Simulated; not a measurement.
Starting structure of a cell relaxation (symmetry kept):

```
Mg Ti O
1.0
     5.98006    0.00000    0.00000
     0.00000    5.98006    0.00000
     0.00000    0.00000    8.39823
Mg Ti O
8 4 16
Cartesian
  0.0000 1.4808 0.0000
  0.0000 4.4993 4.1991
  1.4808 0.0000 6.2987
  1.5078 1.5078 3.1493
  1.5078 4.4722 1.0498
  4.4722 1.5078 5.2489
  4.4722 4.4722 7.3484
  4.4993 0.0000 2.0996
  1.4176 2.9900 6.2987
  2.9900 1.4176 0.0000
  2.9900 4.5625 4.1991
  4.5625 2.9900 2.0996
  0.1568 1.5677 6.3196
  0.1568 4.4123 6.2777
  1.5576 2.8874 8.2619
  1.5576 3.0927 4.3354
  1.5677 0.1568 8.3773
  1.5677 5.8233 4.2201
  2.8874 1.5576 6.4350
  2.8874 4.4224 6.1624
  3.0927 1.5576 1.9633
  3.0927 4.4224 2.2359
  4.4123 5.8233 4.1782
  4.4123 0.1568 0.0210
  4.4224 2.8874 0.1363
  4.4224 3.0927 4.0628
  5.8233 1.5677 2.0786
  5.8233 4.4123 2.1205
```

These are results of an electronic-structure code, DFT PBE, scalar-relativistic, plane waves, PAW, not measurements.

Settings: cutoff 420 eV, Γ-centred mesh 4×4×4 on the computed 28-atom cell, Gaussian smearing of 0.02 eV; no spin polarisation.

Question: What does it relax to?

Answer: The volume goes up by 0.29 Å³/atom to 11.02 Å³/atom, and the energy falls by 3.9 meV/atom. Final structure:
```cif
data_structure
_symmetry_space_group_name_H-M 'P4_122'
_symmetry_Int_Tables_number 91
_cell_length_a 6.0337
_cell_length_b 6.0337
_cell_length_c 8.4749
_cell_angle_alpha 90.000
_cell_angle_beta 90.000
_cell_angle_gamma 90.000
_cell_volume 308.54
loop_
_atom_site_label
_atom_site_type_symbol
_atom_site_symmetry_multiplicity
_atom_site_Wyckoff_symbol
_atom_site_fract_x
_atom_site_fract_y
_atom_site_fract_z
_atom_site_occupancy
Mg1 Mg 4 a 0.00000 0.24965 0.00000 1
Mg2 Mg 4 c 0.25223 0.25223 0.37500 1
Ti1 Ti 4 b 0.23654 0.50000 0.75000 1
O1 O 8 d 0.02739 0.26326 0.75169 1
O2 O 8 d 0.26113 0.48390 0.98268 1
```

Cost: 1 run of about 7 core-minutes, on Intel Xeon 6975P-C (Granite Rapids) (shared hosts).